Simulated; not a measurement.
Set up this calculation, as an ASE script.

- Task: band structure
- Functional: PBEsol
- Potentials or basis: built-in PAW small core
- Cutoff: 420 eV
- Density cutoff: 1680 eV
- k mesh: 9 × 9 × 8
- Occupations: fermi-dirac, width 0.05 eV
- Spin: no spin polarisation
- Driver: chain
- Path: [["G", "X", "M", "G", "Z", "R", "A", "Z"], ["X", "R"], ["M", "A"]]
- Points for each segment of the path: 14

The structure of TaRu lies in TaRu.cif:

```cif
data_TaRu
_cell_length_a 3.05300000
_cell_length_b 3.05300000
_cell_length_c 3.38900000
_cell_angle_alpha 90.00000000
_cell_angle_beta 90.00000000
_cell_angle_gamma 90.00000000
_space_group_name_H-M_alt 'P4/mmm'
_space_group_name_Hall '-P 4 2'
_space_group_IT_number 123
loop_
_space_group_symop_operation_xyz
'x,y,z'
'-x,-y,-z'
'-y,x,z'
'y,-x,-z'
'-x,-y,z'
'x,y,-z'
'y,-x,z'
'-y,x,-z'
'x,-y,-z'
'-x,y,z'
'-y,-x,-z'
'y,x,z'
'-x,y,-z'
'x,-y,z'
'y,x,-z'
'-y,-x,z'
loop_
_atom_site_label
_atom_site_type_symbol
_atom_site_symmetry_multiplicity
_atom_site_Wyckoff_symbol
_atom_site_fract_x
_atom_site_fract_y
_atom_site_fract_z
_atom_site_occupancy
Ta1 Ta 1 d 0.5000000000 0.5000000000 0.5000000000 1
Ru1 Ru 1 a 0.0000000000 0.0000000000 0.0000000000 1
```

The input as run:

run.py

```python
import json

import ase.io
import numpy as np

import dft as az

atoms = ase.io.read("TaRu.cif")
atoms.info.pop("occupancy", None)

calculation = (
    az.Crystal.from_ase(atoms)
    .calculation()
    .kpoints(9, 9, 8)
    .functional("pbesol")
    .pseudopotentials(kind="paw", core="small")
    .scf(extra_bands=6, lower_state_search="full")
    .occupations(method="fermi_dirac", width=0.05)
    .eigensolver(kind="davidson")
    .band_structure(path=(((0.0, 0.0, 0.0), (0.0, 0.5, 0.0), (0.5, 0.5, 0.0), (0.0, 0.0, 0.0), (0.0, 0.0, 0.5),
        (0.0, 0.5, 0.5), (0.5, 0.5, 0.5), (0.0, 0.0, 0.5)), ((0.0, 0.5, 0.0), (0.0, 0.5, 0.5)), ((0.5, 0.5, 0.0),
        (0.5, 0.5, 0.5))), intervals=14)
    .forces()
    .stress()
    .band_table(publish=True)
)
outcome = calculation.run(threads=2, events_out="events.jsonl")

report = outcome.report
for line in open("events.jsonl"):
    event = json.loads(line)
    if event["event"] == "scf_iter":
        d = event["data"]
        print(f"SCF {d['iter']:3d}  HF = {d['harris_foulkes_ev']:.6f} eV  dr2 = {d['dr2_ev']:.2e} eV")
    elif event["event"] in ("relax_step", "md_step"):
        d = event["data"]
        print(f"{event['event']} {d['step']:3d}  E = {d['lagrangian_ev']:.6f} eV")
np.set_printoptions(precision=5, suppress=True, linewidth=110)
print("converged:", report["converged"], "after", report["n_iterations"], "iterations")
print(f"free energy {report['free_energy_ev']:.6f} eV, Fermi level {report['fermi_energy_ev']:.4f} eV")
for key in ("band_edges_ev", "magnetization_mub", "site_moments_mub", "site_moments_nc_mub", "forces_ev_ang",
                "stress_gpa"):
    if report.get(key) is not None:
        print(key, np.array(report[key]), sep="\n")
```

Potentials or basis: built-in PAW small core.

Launch:

```bash
$ python run.py
```

Results of the run:

* Pressure: -5.1 GPa
* Band gap on the k mesh: none (metal or under the smearing width)

Caveat: spin-orbit coupling is left out, which moves the levels of the heavy elements.

It took 66 s on 2 threads of Arm Neoverse V1 (shared host), peak memory 0.6 GiB.
